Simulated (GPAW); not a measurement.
HgSe:

```
CELL_PARAMETERS angstrom
0.00000 3.03900 3.03900
3.03900 0.00000 3.03900
3.03900 3.03900 0.00000
ATOMIC_POSITIONS crystal
Hg 0.00000 0.00000 0.00000
Se 0.75000 0.75000 0.75000
```

```yaml
Program: GPAW 26.7.0
Task: relaxation of cell and atoms
Functional: revPBE
Potentials_or_basis: the program's PAW data sets (release 1.2.1) made for this functional
Cutoff: 600 eV
Basis: pw
k_mesh: 8 × 8 × 8
Occupations: fermi-dirac, width 0.05 eV
Spin: no spin polarisation
```

At the start: pressure 6.6 GPa; volume 28.07 Å³/atom.

Question: Where does the relaxation end?

Answer: Over 5 steps the energy falls by 68.6 meV/atom and the volume is 31.84 Å³/atom (+13.4 %); space group F-43m (No. 216, to 0.05 Å).

Step by step:
```tsv
step	energy change (eV)	largest force (eV/Å)	pressure (GPa)	volume (Å³)
1	0.0000	0.0000	6.59	56.13
2	-0.0507	0.0000	4.98	57.54
3	-0.1350	0.0000	0.66	62.63
4	-0.1371	0.0000	0.09	63.53
5	-0.1372	0.0000	0.00	63.68
```

Final structure:
```xyz
2
Lattice="0.0000 3.1695 3.1695 3.1695 0.0000 3.1695 3.1695 3.1695 0.0000" Properties=species:S:1:pos:R:3 pbc="T T T"
Hg    0.0000    0.0000    0.0000
Se    4.7542    4.7542    4.7542
```

Caveat: the real-space grid changes only in steps as the cell moves; the volume moved by +13 % from the deposited cell, more than functionals usually miss.

The revPBE cell relaxation behind this (2 atoms in its input) needed 83 s of wall time on one thread of Arm Neoverse V2. The host was shared with other jobs, which can slow a run.
